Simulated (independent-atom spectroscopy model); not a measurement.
**LuMn₆Ge₆: microprobe k-ratios**

Material: LuMn₆Ge₆, density 8.213 g/cm³ (from a cell in the Crystallography Open Database). k-ratios are calculated against notional pure-element standards by Monte Carlo with 8000 tracks; absorption is included, secondary fluorescence is not, and H to Be give no line.

Beam 15 keV at normal incidence, take-off angle 52.5°.

```
 line  mass share (%)  k-ratio  k / mass fraction  escaping fraction  mean depth (nm)
Lu Lα            18.6    0.155               0.83               0.98              130
Mn Kα            35.1    0.369               1.05               0.97              170
Ge Lα            46.3    0.346               0.75               0.56              220
```

Run: 0.50 s of CPU time on 1 thread of Intel(R) Xeon(R) Processor @ 2.60GHz (shared host), peak memory 0.87 GiB. The time includes the standards where they had not yet been cached.
